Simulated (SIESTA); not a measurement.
The system is TlI.

```xyz
2
Lattice="4.1980 0.0000 0.0000 0.0000 4.1980 0.0000 0.0000 0.0000 4.1980" Properties=species:S:1:pos:R:3 pbc="T T T"
Tl    0.0000    0.0000    0.0000
I     2.0990    2.0990    2.0990
```

```yaml
Program: SIESTA 5.4.2
Task: single point
Functional: PBE
Potentials_or_basis: PseudoDojo 0.4 standard (PBE files)
Basis: DZP (energy shift 0.003 Ry; two zetas on semicore shells)
Grid_cutoff: 500 Ry
Energy_shift: 0.003 Ry
k_mesh: 6 × 6 × 6
Occupations: fermi-dirac, width 0.05 eV
Spin: no spin polarisation
```

On this cell: pressure 1.3 GPa; largest force zero by symmetry; band gap on the k mesh 1.61 eV, indirect (least direct gap 2.04 eV).

The same run follows on a disturbed copy (atoms moved at random, drawn with an rms of 0.05 Å):

```
CELL_PARAMETERS angstrom
4.19800 0.00000 0.00000
0.00000 4.19800 0.00000
0.00000 0.00000 4.19800
ATOMIC_POSITIONS crystal
Tl 0.99900 0.99330 0.00599
I 0.49893 0.50474 0.49473
```

Q: What does the disturbed cell give?

A: The energy moves by +0.6 meV/atom; pressure 1.3 GPa; largest force 0.035 eV/Å; band gap on the k mesh 1.61 eV, indirect (least direct gap 2.04 eV).

Forces on the atoms (eV/Å):
```
Tl   0.000  0.025 -0.025
I    0.000 -0.025  0.024
```

Caveats: spin-orbit coupling is left out, which as a rule narrows the gap of such compounds by several tenths of an eV; the basis of atomic orbitals isn't converged, which shifts pressures, moduli and gaps.

A k mesh can miss the band edges.

Of two timed runs behind this (PBE single point; inputs of 2 atoms), the shorter needed 2.3 min of wall time and the longer 2.9 min, on one thread of Intel Xeon at 2.5 GHz (Skylake/Cascade Lake). Launch command of the longer: `siesta TlI.fdf > TlI.out 2>&1`. The hosts were shared with other jobs.
